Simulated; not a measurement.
# SnP: pressure against volume, fitted

```
CELL_PARAMETERS angstrom
-1.91550 1.91550 2.98150
1.91550 -1.91550 2.98150
1.91550 1.91550 -2.98150
ATOMIC_POSITIONS crystal
Sn 0.00000 0.00000 0.00000
P 0.42800 0.42800 0.00000
```

Atom numbers follow the list: Sn1, P2.

Conventional cell: a = 3.831 Å, b = 3.831 Å, c = 5.963 Å, α = 90.00°, β = 90.00°, γ = 90.00°. Around Sn (atom 1) lie 5 P at 2.55 to 2.74 Å. P (atom 2) has 5 Sn at 2.55 to 2.74 Å as nearest neighbours.

The cell is COD entry 4343767, as deposited and not checked against the literature; nothing was relaxed.

No spin–orbit coupling, which matters for the heavy atoms here.

Method: DFT, PBEsol, all-electron LAPW, scalar-relativistic.

Settings: a Γ-centred 13×13×13 k mesh, Fermi–Dirac smearing of 0.05 eV, basis error target 0.5 meV/atom, no spin polarisation.

The cell is scaled evenly. Fractional coordinates are held (clamped ions).

| V (Å³/atom) | P (GPa) |
| --- | --- |
| 21.004 | 3.45 |
| 21.442 | 1.60 |
| 21.660 | 0.75 |
| 21.879 | -0.04 |
| 22.098 | -0.80 |
| 22.317 | -1.51 |
| 22.754 | -2.81 |
| 23.192 | -3.97 |

Fit a third-order Birch–Murnaghan curve to the pressures.

P = (3B0/2)(y^(7/2) − y^(5/2))[1 + (3/4)(B0′ − 4)(y − 1)] with y = (V0/V)^(2/3) fits within 0.01 GPa for V0 = 21.866 Å³/atom, B0 = 77.8 GPa and B0′ = 4.84.

Predict the pressure at the withheld volume, 20.566 Å³/atom.

There y = 1.0417, so the fit gives 5.53 GPa; the run gave 5.52 GPa.

Cost: 9 timed runs behind this (inputs of 2 atoms) took 39 to 60 s of wall time each (median 41 s), on one thread of Intel Xeon 6975P-C (Granite Rapids) or Intel Xeon Platinum 8488C (Sapphire Rapids). Launch command: `dft run input.yaml --threads 1 --pin off --max-ram 3072MiB --backend cpu --events-out ev --progress --plain --runs-dir out`. The hosts were shared, so the times are rough. The program was a development build.
